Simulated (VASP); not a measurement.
Runs of VASP 6.6.1 on ZnSiP2. It takes space group I-42d (No. 122, tetragonal). The conventional cell has a = 5.373 Å, b = 5.373 Å, c = 10.460 Å, α = 90.00°, β = 90.00°, γ = 90.00°. Zn (site symmetry -4) is surrounded by 4 P at 2.36 Å. P (site symmetry 2) is surrounded by 2 Si at 2.25 Å and 2 Zn at 2.36 Å. Si (site symmetry -4) is surrounded by 4 P at 2.25 Å. The cell is a database's computed one.

| task | level | potentials or basis | cell | k mesh | cutoff (eV) | smearing | gap on the mesh (eV) |
| --- | --- | --- | --- | --- | --- | --- | --- |
| band structure | revPBE | VASP PAW PBE potentials, release 64 (Zn, P, Si) | as given | 5 × 5 × 5 | 520 | fermi-dirac 0.05 eV | (b) |
| band structure | PBE | VASP PAW PBE potentials, release 64 (Zn, P, Si) | as given | 5 × 5 × 5 | 520 | fermi-dirac 0.05 eV | 1.32 |
| relaxation of cell and atoms | r2SCAN | VASP PAW PBE potentials, release 64 (Zn, P, Si) | relaxed | 7 × 7 × 7 | 600 | gaussian 0.05 eV | 1.57 |
| band structure | RPBE | VASP PAW PBE potentials, release 64 (Zn, P, Si) | as given | 5 × 5 × 5 | 520 | fermi-dirac 0.05 eV | (a) |
| band structure | AM05 | VASP PAW PBE potentials, release 64 (Zn, P, Si) | as given | 5 × 5 × 5 | 520 | fermi-dirac 0.05 eV | 1.26 |
| band structure | PW91 | VASP PAW PBE potentials, release 64 (Zn, P, Si) | as given | 5 × 5 × 5 | 520 | fermi-dirac 0.05 eV | 1.32 |
| band structure | BLYP | VASP PAW PBE potentials, release 64 (Zn, P, Si) | as given | 5 × 5 × 5 | 520 | fermi-dirac 0.05 eV | 1.52 |
| band structure | PBEsol | VASP PAW PBE potentials, release 64 (Zn, P, Si) | as given | 5 × 5 × 5 | 520 | fermi-dirac 0.05 eV | 1.19 |
| band structure | LDA | VASP PAW LDA potentials, release 64 (Zn, P, Si) | as given | 5 × 5 × 5 | 520 | fermi-dirac 0.05 eV | 1.19 |

Alike in all rows: no spin polarisation.

Estimate the missing entries.

(a) 1.38; (b) 1.36.

Caveats: an odd mesh through Γ misses points on the zone boundary, where band edges often lie (some runs).

Not every run made on this cell is shown here.

Timing: 9 timed runs behind this (inputs of 8 atoms) took 11 to 19 min of wall time each (median 12 min), on one MPI rank of Intel Xeon Platinum 8259CL (Skylake/Cascade Lake) or Intel Xeon Platinum 8488C (Sapphire Rapids). Of these: PBE band structure, 11 min; PBEsol band structure, 11 min; LDA band structure, 12 min; RPBE band structure, 12 min; AM05 band structure, 12 min; r2SCAN cell relaxation, 19 min. Launch command: `mpirun -np 1 vasp_std > vasp.out`. This isn't a like-for-like benchmark. The hosts were shared with other jobs, which can slow a run.
